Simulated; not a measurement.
**SrAuSi3**

The computed numbers are results of r²SCAN, scalar-relativistic (no spin polarisation) in a plane-wave PAW code at 500 eV, 10×10×10 k-mesh, Gaussian smearing of 0.05 eV; PAW files: the program's generated set soft_2.

```
Au Si Sr
1.0
    -2.20604    2.20604    4.98354
     2.20604   -2.20604    4.98354
     2.20604    2.20604   -4.98354
Au Si Sr
1 3 1
Cartesian
  0.0000 0.0000 6.3078
  0.0000 0.0000 3.7875
  2.2060 0.0000 2.5473
  0.0000 2.2060 2.5473
  0.0000 0.0000 9.9520
```

The chain of runs began from a structure of the Materials Project database, expanded in volume; all values here are this work's own. Such entries can be computed or ordered models and not known phases.

The cell above was scaled in volume, and shape and atoms were relaxed at each volume within its symmetry. Energies are counted from the cell above.

Cell and atoms are those of this level's equilibrium.

| V (Å³/atom) | ΔE (meV/atom) | P (GPa) |
| --- | --- | --- |
| 18.63 | 9.4 | 4.0 |
| 19.01 | 2.3 | 1.9 |
| 19.40 | 0.0 | 0.0 |
| 19.79 | 2.1 | -1.7 |
| 20.18 | 8.1 | -3.2 |
| 20.76 | ? | ? |

Fill in the withheld row.

ΔE (meV/atom): 23.3, P (GPa): -5.1.

What do the points give for the equilibrium volume, the bulk modulus and its pressure derivative (third-order Birch–Murnaghan)?

V0 = 19.40 Å³/atom, B0 = 90 GPa, B0′ = 4.9.

B0·V0 = 89.6 GPa × 19.40 Å³ = 10.85 eV/atom sets the scale: near the minimum ΔE ≈ ½ B0 V0 x², with x = V/V0 − 1, and a pressure of 0.9 GPa squeezes the volume by about 1 %. At the ends of the curve: x = −4.0 % predicts 8.7 meV/atom and the run gives 9.4; x = +7.0 % predicts 26.6 meV/atom and the run gives 23.3. The lopsidedness is anharmonic: atoms resist being pushed together more than being pulled apart.

These numbers lack spin–orbit coupling. The cell is a metal with an odd number of electrons, and spin polarisation wasn't tried.

Wall times with 5 atoms in the input, where recorded: r2SCAN fixed-volume relaxation (5 runs), 16 to 18 s each; r2SCAN single point, 29 s. They ran on 4 threads of AMD EPYC 9R45 (Zen 5). Launch command: `dft run input.yaml --threads 4 --pin off --max-ram 7168MiB --backend cpu --events-out ev --progress --plain --runs-dir out`. The times give a sense of scale, and aren't a controlled comparison. The hosts were shared, so the times are rough. The program was a development build.
